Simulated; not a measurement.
# SnS (Fm-3m): a series of runs

Runs on SnS. Level: PBEsol. Tasks: relaxation of cell and atoms.

All numbers are computed with an electronic-structure code; they aren't measurements. Logs are shortened: lines on timing, memory, paths and dates and some standing lists are left out, and cuts for length are marked.

## Step 1: The structure

The structure is cubic, space group Fm-3m (No. 225). Conventional cell: a = 5.800 Å, b = 5.800 Å, c = 5.800 Å, α = 90.00°, β = 90.00°, γ = 90.00°. Around Sn (site symmetry m-3m) lie 6 S at 2.90 Å. S (site symmetry m-3m) is surrounded by 6 Sn at 2.90 Å.

Measurements of this composition are mostly on another form, of space group No. 62.

## Step 2: Relaxation of cell and atoms, PBEsol, target pressure 10 GPa, at which the enthalpy is minimised

input.yaml

```yaml
crystal:
  lattice:
    - [0.0, 2.9, 2.9]
    - [2.9, 0.0, 2.9]
    - [2.9, 2.9, 0.0]
  atoms:
    - { symbol: Sn, position: [0.5, 0.5, 0.5] }
    - { symbol: S, position: [0.0, 0.0, 0.0] }
kpoints:
  mp_grid: { grid: [8, 8, 8] }
scf:
  occupations: { method: fermi_dirac, width: 0.05 }
hamiltonian:
  xc: pbesol
  pseudopotentials: { kind: all_electron, lapw: { basis_error: 0.001 } }
output:
  forces: true
  stress: true
relax:
  f_tol: 0.02
  max_steps: 60
  cell: { p_target: 10 }
```

Potentials or basis: all-electron LAPW, scalar-relativistic.

Run with:

```console
dft run input.yaml --threads 1 --pin off --max-ram 3072MiB --backend cpu --events-out ev --progress --plain --runs-dir out
```

What it wrote:

```text
Warning: RAYON_NUM_THREADS=1 ignored (pool sized by the plan → 1); use --threads N
The last accepted step is kept in <dir> (removed where the run ends without a failure and the disk answers)
LAPW: plane waves up to 7.128 Å⁻¹, error target 1.0e-3 eV per atom; small_component_spin mean_spin; S in spheres of 1.247 Å, 14 of its electrons in bands, Dirac shells []; Sn in spheres of 1.566 Å, 22 of its electrons in bands, Dirac shells [] (how accurate: hamiltonian.pseudopotentials.lapw.basis_error, Limitations)
Engine: dft, aarch64-unknown-linux-gnu
Pseudopotentials: kind: all_electron
Pseudopotential: Sn, LAPW, valence charge 22, lapw/all_electron/scalar/gaussian/Sn, Koelling and Harmon's equation, gaussian nucleus
Pseudopotential: S, LAPW, valence charge 14, lapw/all_electron/scalar/gaussian/S, Koelling and Harmon's equation, gaussian nucleus
Functional definition: PBEsol
  exchange = pbesol_x
  correlation = pbesol_c
Crystal: 2 atoms, lattice volume = 48.778 Å³
Basis set: ecut = 193.56447805123787 eV, 307 PW (Γ), exchange–correlation at level 2
Bands: 22, of which v1, the nominal top of the filled ones, is band 18 counted from 1 (17 counted from 0)
Symmetry: 48 space group operations
Space group: Fm-3m (ITA 225), of the structure as read, at distance tolerance 3.7e-5 Å
k-points: 29 of 512
Non-local potential: Sn, projectors of the file, none
Non-local potential: S, projectors of the file, none
Initial density: superposition of atomic densities (chi_scale 0.1, normalization cell, long waves kept (reshape's long-wave potential 0.00 eV rms))
Initial wavefunctions: plane waves of lowest kinetic energy (no species holds an atomic orbital)
Functional: x = pbesol(κ = 0.804, μ = 0.12345679012345678), c = pbesol(β = 0.046)
iter 1 solved again at ethr=2.46e-3 eV; its pass at ethr=1.00e-1 eV (dr2=8.87e-1 eV) is discarded
SCF iter   1: F=—  HF=-178861.725938 eV  |F-HF|=—  |Δ(HF+E_count)|=         —  Δρ=2.87e-2  dr2=8.87e-1  ethr=2.46e-3  ⟨swp⟩=2.0  Hψ=4187  notcnv=0
preconditioner: auto → none  [insulator: Δε(μ)=0.459 eV  Ē_g=17.228 eV  σ=0.050 eV  W_gap=0.98  n_scr=14 (ndim 8)  ℏωp=23.8 eV  f_vac=0.003  D(μ)=0.01/eV (n_scr^D=0)  ε∞_Penn≈2.9]
iter 2 solved again at ethr=1.69e-4 eV; its pass at ethr=2.46e-3 eV (dr2=6.08e-2 eV) is discarded
SCF iter   2: F=—  HF=-178861.481170 eV  |F-HF|=—  |Δ(HF+E_count)|=   2.45e-1  Δρ=9.85e-3  dr2=6.09e-2  ethr=1.69e-4  ⟨swp⟩=2.0  Hψ=3415  notcnv=0
SCF iter   3: F=—  HF=-178861.430201 eV  |F-HF|=—  |Δ(HF+E_count)|=   5.10e-2  Δρ=4.02e-3  dr2=1.02e-2  ethr=1.69e-4  ⟨swp⟩=2.3  Hψ=2038  notcnv=0
SCF iter   4: F=—  HF=-178861.429649 eV  |F-HF|=—  |Δ(HF+E_count)|=   5.52e-4  Δρ=4.23e-4  dr2=7.42e-5  ethr=2.82e-5  ⟨swp⟩=2.0  Hψ=1916  notcnv=0
SCF iter   5: F=—  HF=-178861.429579 eV  |F-HF|=—  |Δ(HF+E_count)|=   6.98e-5  Δρ=1.15e-4  dr2=7.83e-6  ethr=2.06e-7  ⟨swp⟩=2.2  Hψ=1921  notcnv=0
SCF iter   6: F=—  HF=-178861.429578 eV  |F-HF|=—  |Δ(HF+E_count)|=   8.53e-7  Δρ=2.67e-5  dr2=6.12e-7  ethr=2.17e-8  ⟨swp⟩=2.5  Hψ=1933  notcnv=0
SCF iter   7: F=-178861.429579 eV  HF=-178861.429579 eV  |F-HF|=9.31e-10  |Δ(HF+E_count)|=   2.49e-8  Δρ=3.77e-6  dr2=8.22e-9  ethr=1.70e-9  ⟨swp⟩=2.0  Hψ=1917  notcnv=0
SCF 1 converged in 7 iterations: F = -178861.429579 eV  dr2 = 8.22e-9
relax step   1: F+E_penalty+E_count = -178861.42957852 eV  Δ(F+E_penalty+E_count) = +0.000e0 eV  max|allowed force component| = 5.423e-31 eV/Å  Δτ_max = 0.0000 Å  P = -1.805 GPa  Ω = 48.778 Å³  (7 SCF iters, accepted)
Crystal: 2 atoms, lattice volume = 41.986 Å³
Basis set: ecut = 213.91257777354335 eV, 307 PW (Γ), exchange–correlation at level 2
Initial density: handed on by an earlier stage of this run
Initial wavefunctions: those handed on with the density
iter 1 solved again at ethr=6.58e-5 eV; its pass at ethr=1.00e-1 eV (dr2=2.37e-2 eV) is discarded
SCF iter   1: F=—  HF=-178861.308851 eV  |F-HF|=—  |Δ(HF+E_count)|=         —  Δρ=5.41e-3  dr2=2.39e-2  ethr=6.58e-5  ⟨swp⟩=3.5  Hψ=3291  notcnv=0
preconditioner: auto → none  [insulator: Δε(μ)=0.614 eV  Ē_g=18.088 eV  σ=0.050 eV  W_gap=1.00  n_scr=14 (ndim 8)  ℏωp=25.6 eV  f_vac=0.011  D(μ)=0.01/eV (n_scr^D=0)  ε∞_Penn≈3.0]
iter 2 solved again at ethr=4.09e-6 eV; its pass at ethr=6.58e-5 eV (dr2=1.47e-3 eV) is discarded
SCF iter   2: F=—  HF=-178861.301506 eV  |F-HF|=—  |Δ(HF+E_count)|=   7.35e-3  Δρ=1.62e-3  dr2=1.48e-3  ethr=4.09e-6  ⟨swp⟩=2.0  Hψ=3253  notcnv=0
SCF iter   3: F=—  HF=-178861.300614 eV  |F-HF|=—  |Δ(HF+E_count)|=   8.92e-4  Δρ=7.84e-4  dr2=4.07e-4  ethr=4.09e-6  ⟨swp⟩=2.0  Hψ=1834  notcnv=0
SCF iter   4: F=—  HF=-178861.300577 eV  |F-HF|=—  |Δ(HF+E_count)|=   3.71e-5  Δρ=1.88e-4  dr2=2.34e-5  ethr=1.13e-6  ⟨swp⟩=2.0  Hψ=1834  notcnv=0
SCF iter   5: F=—  HF=-178861.300577 eV  |F-HF|=—  |Δ(HF+E_count)|=   1.01e-7  Δρ=2.74e-5  dr2=4.78e-7  ethr=6.50e-8  ⟨swp⟩=2.0  Hψ=1834  notcnv=0
SCF iter   6: F=-178861.300577 eV  HF=-178861.300577 eV  |F-HF|=7.10e-9  |Δ(HF+E_count)|=   6.22e-8  Δρ=3.35e-6  dr2=4.95e-9  ethr=1.33e-9  ⟨swp⟩=2.1  Hψ=1837  notcnv=0
SCF 2 converged in 6 iterations: F = -178861.300577 eV  dr2 = 4.95e-9
relax step   2: F+E_penalty+E_count = -178861.30057659 eV  Δ(F+E_penalty+E_count) = +1.290e-1 eV  max|allowed force component| = 3.024e-30 eV/Å  Δτ_max = 0.0000 Å  P = +9.235 GPa  Ω = 41.986 Å³  (6 SCF iters, accepted)
Crystal: 2 atoms, lattice volume = 41.586 Å³
Basis set: ecut = 215.28429254039227 eV, 307 PW (Γ), exchange–correlation at level 2
iter 1 solved again at ethr=1.26e-7 eV; its pass at ethr=1.00e-1 eV (dr2=4.53e-5 eV) is discarded
SCF iter   1: F=—  HF=-178861.276330 eV  |F-HF|=—  |Δ(HF+E_count)|=         —  Δρ=2.95e-4  dr2=6.86e-5  ethr=1.26e-7  ⟨swp⟩=4.4  Hψ=3354  notcnv=0
preconditioner: auto → none  [insulator: Δε(μ)=0.609 eV  Ē_g=18.050 eV  σ=0.050 eV  W_gap=1.00  n_scr=14 (ndim 8)  ℏωp=25.8 eV  f_vac=0.014  D(μ)=0.01/eV (n_scr^D=0)  ε∞_Penn≈3.0]
iter 2 solved again at ethr=1.15e-8 eV; its pass at ethr=1.26e-7 eV (dr2=4.14e-6 eV) is discarded
SCF iter   2: F=—  HF=-178861.276312 eV  |F-HF|=—  |Δ(HF+E_count)|=   1.78e-5  Δρ=8.90e-5  dr2=4.15e-6  ethr=1.15e-8  ⟨swp⟩=2.0  Hψ=3144  notcnv=0
SCF iter   3: F=—  HF=-178861.276310 eV  |F-HF|=—  |Δ(HF+E_count)|=   1.92e-6  Δρ=4.70e-5  dr2=1.40e-6  ethr=1.15e-8  ⟨swp⟩=2.0  Hψ=1834  notcnv=0
SCF iter   4: F=—  HF=-178861.276310 eV  |F-HF|=—  |Δ(HF+E_count)|=   3.70e-8  Δρ=1.50e-5  dr2=1.44e-7  ethr=3.89e-9  ⟨swp⟩=2.0  Hψ=1834  notcnv=0
SCF iter   5: F=-178861.276310 eV  HF=-178861.276310 eV  |F-HF|=6.11e-10  |Δ(HF+E_count)|=   3.64e-9  Δρ=2.68e-6  dr2=4.50e-9  ethr=3.99e-10  ⟨swp⟩=2.0  Hψ=1834  notcnv=0
SCF 3 converged in 5 iterations: F = -178861.276310 eV  dr2 = 4.50e-9
relax step   3: F+E_penalty+E_count = -178861.27631047 eV  Δ(F+E_penalty+E_count) = +2.427e-2 eV  max|allowed force component| = 4.109e-31 eV/Å  Δτ_max = 0.0000 Å  P = +10.180 GPa  Ω = 41.586 Å³  (5 SCF iters, accepted)
Crystal: 2 atoms, lattice volume = 41.662 Å³
Basis set: ecut = 215.0227771279057 eV, 307 PW (Γ), exchange–correlation at level 2
iter 1 solved again at ethr=3.62e-9 eV; its pass at ethr=1.00e-1 eV (dr2=1.30e-6 eV) is discarded
SCF iter   1: F=—  HF=-178861.281090 eV  |F-HF|=—  |Δ(HF+E_count)|=         —  Δρ=5.30e-5  dr2=2.23e-6  ethr=3.62e-9  ⟨swp⟩=4.9  Hψ=3382  notcnv=0
preconditioner: auto → none  [insulator: Δε(μ)=0.614 eV  Ē_g=18.039 eV  σ=0.050 eV  W_gap=1.00  n_scr=14 (ndim 8)  ℏωp=25.7 eV  f_vac=0.014  D(μ)=0.01/eV (n_scr^D=0)  ε∞_Penn≈3.0]
iter 2 solved again at ethr=3.58e-10 eV; its pass at ethr=3.62e-9 eV (dr2=1.29e-7 eV) is discarded
SCF iter   2: F=—  HF=-178861.281089 eV  |F-HF|=—  |Δ(HF+E_count)|=   5.93e-7  Δρ=1.57e-5  dr2=1.29e-7  ethr=3.58e-10  ⟨swp⟩=2.0  Hψ=3151  notcnv=0
SCF iter   3: F=-178861.281089 eV  HF=-178861.281089 eV  |F-HF|=3.93e-9  |Δ(HF+E_count)|=   6.83e-8  Δρ=8.12e-6  dr2=4.15e-8  ethr=3.58e-10  ⟨swp⟩=2.0  Hψ=1834  notcnv=0
SCF 4 converged in 3 iterations: F = -178861.281089 eV  dr2 = 4.15e-8
relax step   4: F+E_penalty+E_count = -178861.28108923 eV  Δ(F+E_penalty+E_count) = -4.779e-3 eV  max|allowed force component| = 4.437e-31 eV/Å  Δτ_max = 0.0000 Å  P = +9.998 GPa  Ω = 41.662 Å³  (3 SCF iters, accepted)
iter 1 solved again at ethr=1.16e-10 eV; its pass at ethr=1.00e-1 eV (dr2=4.16e-8 eV) is discarded
SCF iter   1: F=—  HF=-178861.281091 eV  |F-HF|=—  |Δ(HF+E_count)|=         —  Δρ=8.12e-6  dr2=4.16e-8  ethr=1.16e-10  ⟨swp⟩=3.2  Hψ=3108  notcnv=0
SCF iter   2: F=-178861.281091 eV  HF=-178861.281091 eV  |F-HF|=1.02e-9  |Δ(HF+E_count)|=   2.26e-8  Δρ=3.56e-6  dr2=6.85e-9  ethr=1.15e-10  ⟨swp⟩=2.0  Hψ=1834  notcnv=0
SCF 5 converged in 2 iterations: F = -178861.281091 eV  dr2 = 6.85e-9
relax step   5: F+E_penalty+E_count = -178861.28109101 eV  Δ(F+E_penalty+E_count) = -1.789e-6 eV  max|allowed force component| = 4.026e-31 eV/Å  Δτ_max = 0.0000 Å  P = +9.998 GPa  Ω = 41.662 Å³  stress off target by 1.89e-3 GPa  SCF on the basis re-selected at this cell (its energy is not comparable with the rows above)  (2 SCF iters)
basis re-selected at this cell: Δ(F+E_penalty+E_count) = -1.789e-6 eV, ΔP = -0.000 GPa vs the last step (what re-selecting the basis moved, after the strain that the cell walked since its last selection, with what the two solves' SCF thresholds leave and, on support functions, any second-order correction that the steps lacked; it is no measure of the basis error at this ecutwfc). This SCF's stress stands 1.89e-3 GPa from its target on what of the cell is left free (relax.cell.stress_tol is 5.00e-2 GPa) and its largest allowed force component is 4.03e-31 eV/Å (relax.f_tol is 2.00e-2 eV/Å): within both
SCF converged after 2 iterations
Free energy (F): -178861.281091 eV
Harris-Foulkes:  -178861.281091 eV  (|F-HF|=1.02e-9)
Internal energy: -178861.280942 eV  (E = F + TS)
E sigma→0 (E₀):  -178861.281017 eV
Entropy (-TS):   -0.000149 eV (-0.074 meV/atom)
Fermi energy:    13.599950 eV
--- Per-component energies (eV) ---
  E_band       = -1890.158849
  E_kinetic    = 187590.490879
  E_xc         = -5104.139093
  E_electrostatic = -361347.632728  (all electrons and nuclei)
  E_smearing   = -0.000149  (= −TS)
  E_closure    = 0.000000  (closes the sum)
  E_atoms      = -178851.961297  (free atoms, spherical and without spin; not in F)
  Σ components = -178861.281091   (vs F -178861.281091, Δ=0.00e0)
  Basis errors (estimates in eV, not in F): energy 3.9e-4 per atom: plane waves 3.6e-4 (2.0e-4 summed), levels above the bands 8.4e-41, relativity 2.1e-8, radial functions 2.2e-5, core shells 6.6e-9; eigenvalues (radial functions only) 3.1e-6; not estimated: angular momenta, meshes, grids; target (lapw.basis_error) 1.0e-3; muffin-tin radii S 1.184 Å, Sn 1.485 Å
--- Forces (eV/Å), atoms counted from 1 ---
  atom   1  Sn     0.00000000    -0.00000000    -0.00000000
  atom   2  S     -0.00000000     0.00000000     0.00000000
  max |Σ_I F_I| component: 3.78e-31 eV/Å
--- Stress (GPa, compression-positive) ---
        9.998113      -0.000000      -0.000000
       -0.000000       9.998113       0.000000
       -0.000000       0.000000       9.998113
  P = ⅓ Tr σ = 9.9981 GPa (99.981 kbar)
--- Relaxed structure (4 steps of the walk, 4 accepted, 1 SCFs on fresh bases) ---
  F+E_penalty+E_count = -178861.28109101 eV   max|allowed force component| = 4.026e-31 eV/Å   (the final SCF, on the basis selected at the relaxed cell)
  cell:  # Å, volume = 41.6616 Å³
    - [7.961518801399358e-34, 2.7514941574308747, 2.7514941574308747]
    - [2.7514941574308747, 5.732293537007533e-35, 2.7514941574308747]
    - [2.7514941574308747, 2.7514941574308747, -3.0572232197373543e-34]
  atoms:
    - { symbol: Sn, position: [0.5, 0.5, 0.5] }
    - { symbol: S, position: [1.7986414710520253e-35, -1.1760348079958518e-35, -2.697962206577794e-35] }
```

Run time: 28 s. Hardware: 1 thread of Arm Neoverse N1, shared host; peak memory 0.28 GiB.

What came out:

- Free energy: -178861.2811 eV
- Relaxed volume: 20.83 Å³/atom
- Relaxed cell: a = 3.891 Å, b = 3.891 Å, c = 3.891 Å, α = 60.00°, β = 60.00°, γ = 60.00°
- Space group after relaxing (to 0.05 Å): Fm-3m (No. 225)
- Energy change on relaxing (the enthalpy is what falls): +74.2 meV/atom
- Ionic steps: 5
- Pressure after relaxing: 10.0 GPa

Step by step:
```csv
step,energy change (eV),largest force (eV/Å),volume (Å³)
1,0.0000,0.0000,48.78
2,0.1290,0.0000,41.99
3,0.1533,0.0000,41.59
4,0.1485,0.0000,41.66
5,0.1485,0.0000,41.66
```

Final structure:
```
Sn S
1.0
     0.00000    2.75149    2.75149
     2.75149    0.00000    2.75149
     2.75149    2.75149    0.00000
Sn S
1 1
Direct
  0.50000 0.50000 0.50000
  0.00000 0.00000 0.00000
```

(Continued in part 2 of 2.)
